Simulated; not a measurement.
Debugging a band structure of TiSe₂, space group P-3m1 (the DFT code, driven from Python).

`bands_tise2.py`
```python
"""Bands of TiSe2 along a path through the zone."""

import warnings

import dft
import numpy as np
from pymatgen.analysis.ewald import EwaldSummation
from pymatgen.core import Structure

tise2 = (
    dft.Lattice.of((3.536, 0.0, 0.0), (-1.768, 3.06226583, 0.0), (0.0, 0.0, 6.004))
    .atom("Ti", (0.0, 0.0, 0.0))
    .atom("Se", (1 / 3, 2 / 3, 0.2552))
    .atom("Se", (2 / 3, 1 / 3, 0.7448))
)

# vertices of the path, as fractions of the reciprocal vectors
path = [
    ("G", (0.0, 0.0, 0.0)),
    ("M", (0.5, 0.0, 0.0)),
    ("K", (0.33333, 0.33333, 0.0)),
    ("G", (0.0, 0.0, 0.0)),
    ("A", (0.0, 0.0, 0.5)),
    ("L", (0.5, 0.0, 0.5)),
    ("H", (0.33333, 0.33333, 0.5)),
]
setup = (
    tise2.calculation()
    .functional(dft.Functional.LDA)
    .pseudopotentials("paw")
    .kpoints(12, 12, 4)
    .occupations("fixed")
    .band_structure([point for _, point in path], intervals=8)
    .scf(extra_bands=10)
    .bader_charges()
)
with warnings.catch_warnings(record=True) as caught:
    warnings.simplefilter("always")
    outcome = setup.run()
print("warnings raised:", sorted(w.category.__name__ for w in caught) or "none")
summary = outcome.report

n_atoms = len(summary["lattice"]["sites"])
print("F =", round(summary["free_energy_ev"], 4), "eV for", n_atoms, "atoms")
print("E(sigma -> 0) =", round(summary["energy_sigma0_ev"], 4), "eV, TS =", round(summary["entropy_ts_ev"], 5), "eV")
print("closed by", summary["closed_by"], "after", summary["n_iterations"], "iterations")

print("energy terms (eV)")
for term, value in summary["components"].items():
    if abs(value) > 1e-9:
        print(f"  {term:26s} {value:16.5f}")

final = Structure(outcome.lattice.cell_ang, [s.symbol for s in outcome.lattice.sites], [s.position_frac for s in outcome.lattice.sites])
# point charges of the Bader values: a model, not a term of the DFT energy
charges = [a.partial_charge_e for a in outcome.bader_charges().atoms]
shift = sum(charges) / len(charges)
ionic = final.copy()
ionic.add_oxidation_state_by_site([q - shift for q in charges])
print("Bader charges", [round(q, 3) for q in charges])
print(f"point-charge energy {EwaldSummation(ionic).total_energy / len(ionic):.3f} eV/atom")

bands = outcome.band_structure()
fermi = bands.fermi_energy_ev
print(f"zero of the bands: {fermi:.3f} eV, the Fermi level found on the SCF mesh")
for spin, channel in enumerate(bands.channels):
    print("channel", spin, "- computed levels within 8 eV of the Fermi level")
    for i, (label, _) in enumerate(path):
        levels = channel.eigenvalues_ev[i * 8] - fermi
        print(f"  {label:3s}", " ".join(f"{e:7.3f}" for e in levels if abs(e) < 8))
```

`python bands_tise2.py` gives:
```text
warnings raised: ['DeckWarning', 'RunWarning', 'RunWarning']
F = -13220.2099 eV for 3 atoms
E(sigma -> 0) = -13220.2099 eV, TS = 0.0 eV
closed by deck_thresholds after 7 iterations
energy terms (eV)
  e_band                           -936.16450
  e_kinetic                         510.01269
  e_local                         -5800.18693
  e_nonlocal                      -1167.89455
  e_hartree                        2792.16306
  e_xc                             -304.68746
  e_vxc                            -319.69221
  e_paw                           -4651.72943
  e_vpaw                            257.26437
  e_augmentation_tail                -0.00112
  e_ewald                         -4602.64682
  e_core_change                       4.76067
Bader charges [1.506, -0.753, -0.753]
point-charge energy -4.538 eV/atom
zero of the bands: 9.739 eV, the Fermi level found on the SCF mesh
channel 0 - computed levels within 8 eV of the Fermi level
  G    -5.746  -2.694  -2.694  -0.169   0.000   0.000   0.112   0.112   0.168   2.927   2.927   5.197   5.214
  M    -5.558  -4.136  -3.151  -3.074  -2.663  -1.748  -0.356   0.888   1.262   2.779   3.254   5.775   6.357   6.967
  K    -4.681  -4.338  -4.338  -2.946  -2.946  -2.740   0.618   1.178   1.178   2.163   2.163   5.247
  G    -5.746  -2.694  -2.694  -0.169   0.000   0.000   0.112   0.112   0.168   2.927   2.927   5.197   5.214
  A    -4.147  -2.989  -2.638  -2.638  -0.110  -0.110  -0.014  -0.014   0.755   3.256   3.256   5.675   7.017
  L    -5.626  -4.935  -3.088  -2.877  -1.558  -1.343  -0.619   0.886   1.232   2.699   3.459   4.643   5.541   6.444
  H    -4.659  -4.659  -4.182  -3.511  -2.445  -2.445   0.626   0.796   0.796   3.018   3.018   6.546   6.546   7.536
```

The script ran to its end, but the result can't be trusted. Why?

The fault: fixed occupations, though the bands overlap at this level of theory. The correction:

```diff
--- before
+++ after
@@ -31,3 +31,3 @@
     .kpoints(12, 12, 4)
-    .occupations("fixed")
+    .occupations("fermi_dirac", width=0.05)
     .band_structure([point for _, point in path], intervals=8)
```

The mended script runs so:

```console
$ python bands_tise2.py
warnings raised: ['DeckWarning']
F = -13220.2362 eV for 3 atoms
E(sigma -> 0) = -13220.2324 eV, TS = 0.00767 eV
closed by deck_thresholds after 7 iterations
energy terms (eV)
  e_band                           -936.48301
  e_kinetic                         509.88367
  e_local                         -5799.94956
  e_nonlocal                      -1167.75044
  e_hartree                        2791.93612
  e_xc                             -304.62224
  e_vxc                            -319.60931
  e_paw                           -4651.83884
  e_vpaw                            257.07004
  e_augmentation_tail                -0.00112
  e_ewald                         -4602.64682
  e_core_change                       4.76067
  e_smearing                         -0.00767
Bader charges [1.497, -0.748, -0.748]
point-charge energy -4.480 eV/atom
zero of the bands: 9.333 eV, the Fermi level found on the SCF mesh
channel 0 - computed levels within 8 eV of the Fermi level
  G    -5.349  -2.281  -2.281   0.218   0.438   0.438   0.508   0.508   0.606   3.343   3.343   5.601   5.614
  M    -5.151  -3.733  -2.748  -2.682  -2.248  -1.350   0.074   1.324   1.702   3.205   3.679   6.182   6.766   7.377
  K    -4.275  -3.931  -3.931  -2.549  -2.549  -2.337   1.060   1.607   1.607   2.594   2.594   5.654
  G    -5.349  -2.281  -2.281   0.218   0.438   0.438   0.508   0.508   0.606   3.343   3.343   5.601   5.614
  A    -3.746  -2.599  -2.225  -2.225   0.286   0.286   0.423   0.423   1.189   3.673   3.673   6.080   7.420
  L    -5.222  -4.534  -2.684  -2.464  -1.166  -0.944  -0.189   1.322   1.673   3.124   3.887   5.045   5.947   6.849
  H    -4.256  -4.256  -3.775  -3.109  -2.042  -2.042   1.068   1.227   1.227   3.442   3.442   6.951   6.951   7.937
```

Notes:
- Total energies depend on the potentials; only differences at equal settings carry meaning.
- The run is spin-unpolarised.
- The energy terms are those on the plane-wave grid, with the one-centre PAW part apart; e_band, e_vxc and e_vpaw aren't summands of the total.
- The starting cell is as deposited in a crystallographic database; the results hold for this polymorph, which needn't be the stable one.
- Levels are Kohn-Sham eigenvalues on this mesh, without spin-orbit coupling.
- It ran for 33 s on 1 thread of Arm Neoverse V1, on a shared host, peak memory 0.49 GiB.
